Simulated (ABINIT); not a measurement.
Runs of ABINIT 10.8.3 (patched build) on TaN. It takes space group Fm-3m (No. 225, cubic). The conventional cell has a = 4.423 Å, b = 4.423 Å, c = 4.423 Å, α = 90.00°, β = 90.00°, γ = 90.00°. Ta (site symmetry m-3m) has 6 N at 2.21 Å as nearest neighbours. Around N (site symmetry m-3m) lie 6 Ta at 2.21 Å. The cell comes from a database or a generator and needn't be the stable form of this composition.

```tsv
task	level	potentials or basis	cell	cutoff (eV)	fine-grid cutoff	gap on the mesh (eV)	pressure (GPa)
band structure	r2SCAN	SG15 NC PBE v1.2	as given	1306	-	none	-16.2
band structure	r2SCAN	JTH PAW PBE v2.0	as given	844	1442.2 eV	none	(b)
band structure	r2SCAN	unnamed-code NC r2SCAN	as given	1497	-	none	(a)
band structure	r2SCAN	unnamed-code PAW PBE default generated set, frozen core	as given	517	1034.03 eV	none	-6.6
single point	PBEsol	PseudoDojo NC SR PBEsol v0.4.1 standard	as given	1143	-	none	-11.1
band structure	r2SCAN	PseudoDojo NC SR PBE v0.4.1 standard	as given	1361	-	none	-6.7
single point	PBEsol	PseudoDojo NC SR PBEsol v0.4.1 standard	atoms moved at random, drawn with an rms of 0.05 Å	1143	-	none	-9.3
```

Alike in all rows: no spin polarisation; k mesh 10 × 10 × 10; smearing fermi-dirac 0.05 eV.

Task: Fill in the values left out.

Result: (a) -5.1; (b) -3.9.

Caveats: spin-orbit coupling is left out, which moves the levels of the heavy elements (some runs); the potentials were made for another functional, which shifts forces and pressure (some runs); the PAW data sets were made with another functional, which shifts forces and pressure a little (some runs); the atomic spheres overlap (some runs).

A k mesh can miss the band edges, and the runs leave out spin-orbit coupling on Ta.

A gap of «none» marks a metal or a gap under the smearing width.

The runs don't all hold the same shells in valence.

Wall times with 2 atoms in the input: r2SCAN band structure (5 runs), 33 s to 4.2 min each on 4 MPI ranks; PBEsol single point (2 runs), 33 s to 5.7 min each on one thread. They ran on Intel Xeon 6975P-C (Granite Rapids). Launch command of the longest: `abinit run.abi > log 2>&1`. This isn't a like-for-like benchmark. The hosts were shared with other jobs, which can slow a run.
